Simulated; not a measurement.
**MoF₃: frozen-core PAW against all-electron methods**

```
Mo F
1.0
     3.89850    0.00000    0.00000
     0.00000    3.89850    0.00000
     0.00000    0.00000    3.89850
Mo F
1 3
Direct
  0.00000 0.00000 0.00000
  0.50000 0.00000 0.00000
  0.00000 0.50000 0.00000
  0.00000 0.00000 0.50000
```

Atoms are numbered in the order listed.

The cell comes from COD entry 2311072, which wasn't checked; take it as a given geometry.

Spin polarisation is left out, and whether a magnetic state lies lower isn't shown here.

Methods: DFT, PBE, PAW with the program's default frozen-core files, scalar-relativistic; DFT, PBE, all-electron LAPW, scalar-relativistic.

For PAW: a Γ-centred 9×9×9 k mesh, Fermi–Dirac smearing of 0.08 eV, cutoff 420 eV, no spin polarisation. LAPW targets a basis error of 1 meV/atom. The runs share mesh, smearing and spin set-up. Plane-wave (PAW) pressures include the program's estimate of the Pulay term.

Stress and pressure are positive in compression.

Levels count from the Fermi level.

PAW results:

| quantity | PAW |
| --- | --- |
| pressure (GPa) | 16.84 |
| highest filled level at R (eV) | -6.670 |
| lowest empty level at R (eV) | 1.143 |
| highest filled level at Γ (eV) | -1.433 |
| lowest empty level at Γ (eV) | 1.345 |

Task: What does full-potential LAPW give for the same quantities?

Result: 
```tsv
quantity	LAPW
pressure (GPa)	16.80
highest filled level at R (eV)	-6.668
lowest empty level at R (eV)	1.145
highest filled level at Γ (eV)	-1.435
lowest empty level at Γ (eV)	1.341
```

Cost: of two timed runs behind this (inputs of 4 atoms), the shorter took 34 s of wall time and the longer 59 s, on one thread (processor not recorded). The program was a development build.
